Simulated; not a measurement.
Method: DFT PBE, scalar-relativistic, plane waves, PAW. Settings: cutoff 420 eV, Γ-centred meshes spaced at most about 0.3 Å⁻¹ (2π included), Gaussian smearing. No spin polarisation.

Temperature and zero-point effects are left out.

Problem. Order these relaxed structures of InGa2N3 by energy, lowest first, with the energy over the lowest of them.
A.

Space group P-3m1 (No. 164). a = 3.123 Å, b = 3.123 Å, c = 7.686 Å, α = 90.00°, β = 90.00°, γ = 120.00°
```
atom  site  symmetry       x       y       z
  In    1a      -3m. 0.0000  0.0000  0.0000
  Ga    2d       3m. 0.6667  0.3333  0.3412
   N    2d       3m. 0.3333  0.6667  0.1872
   N    1b      -3m. 0.0000  0.0000  0.5000
```

B.

Space group I4/mmm (No. 139). a = 3.155 Å, b = 3.155 Å, c = 13.247 Å, α = 90.00°, β = 90.00°, γ = 90.00°
```json
{"atom": "In", "site": "2a", "symmetry": "4/mmm", "x": "0.0000", "y": "0.0000", "z": "0.0000"}
{"atom": "Ga", "site": "4e", "symmetry": "4mm", "x": "0.5000", "y": "0.5000", "z": "0.1723"}
{"atom": "N", "site": "4e", "symmetry": "4mm", "x": "0.5000", "y": "0.5000", "z": "0.3260"}
{"atom": "N", "site": "2b", "symmetry": "4/mmm", "x": "0.5000", "y": "0.5000", "z": "0.0000"}
```

Solution. A (0 meV/atom), B (22 meV/atom). Counting N atoms around Ga and In (those within 1.25 times the shortest such distance or 1.15 times the sum of covalent radii; a plus sign parts nearer from farther groups): A has In 6, Ga 6; B has In 6, Ga 1+5. Both come from invented guesses. The lowest form computed isn't among them: it has In and Ga ordered on wurtzite sites, space group Cmc2_1 (No. 36), 13.0 Å³/atom, is reached from a Materials Project cell and lies 0.43 eV/atom below the best shown. Even the lowest of the cells shown lies +0.19 eV/atom against the elements.

Cells relaxed within their symmetry can be saddle points. Some structure types and database cells were kept out of the candidates from the start, so a known form may be missing.
